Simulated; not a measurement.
**How far is PAW off for TlI?**

```
CELL_PARAMETERS angstrom
4.23821 0.00000 0.00000
0.00000 4.23821 0.00000
0.00000 0.00000 4.23821
ATOMIC_POSITIONS crystal
Tl 0.00000 0.00000 0.00000
I 0.50000 0.50000 0.50000
```

Atoms are numbered in the order listed.

The cell is the one relaxed in the Materials Project (mp-23197), not relaxed further here; entries there can be hypothetical.

Spin–orbit coupling is left out, though it moves levels of the heavy atoms by tenths of an eV or more.

All numbers are computed: DFT, PBE, PAW with the program's default frozen-core files, scalar-relativistic; DFT, PBE, all-electron PAW with datasets made for the crystal, scalar-relativistic; DFT, PBE, all-electron LAPW, scalar-relativistic.

For PAW: a Γ-centred 6×6×6 k mesh, Fermi–Dirac smearing of 0.01 eV, cutoff 420 eV, no spin polarisation. The crystal-made all-electron datasets (AE datasets) take a cutoff of 240 eV at this cell. LAPW targets a basis error of 0.5 meV/atom. The runs share mesh, smearing and spin set-up. Plane-wave (PAW) pressures include the program's estimate of the Pulay term.

Stress and pressure are positive in compression.

Levels count from the top of the valence band.

```
                      quantity     PAW  AE datasets    LAPW
                pressure (GPa)    0.61         0.61    0.61
                 band gap (eV)   1.713        1.714   1.714
highest filled level at M (eV)  -0.200       -0.200  -0.200
  lowest empty level at M (eV)   4.706        4.706   4.706
highest filled level at R (eV)  -1.682       -1.682  -1.682
  lowest empty level at R (eV)   1.713        1.714   1.714
highest filled level at X (eV)  -0.103       -0.103  -0.103
  lowest empty level at X (eV)   1.930        1.930   1.930
```

PAW's pressure differs from the LAPW value by about 0.01 GPa or less.

Time and hardware: 3 timed runs behind this (inputs of 2 atoms) took 8 to 11 s of wall time each, on one thread (processor not recorded). The program was a development build.
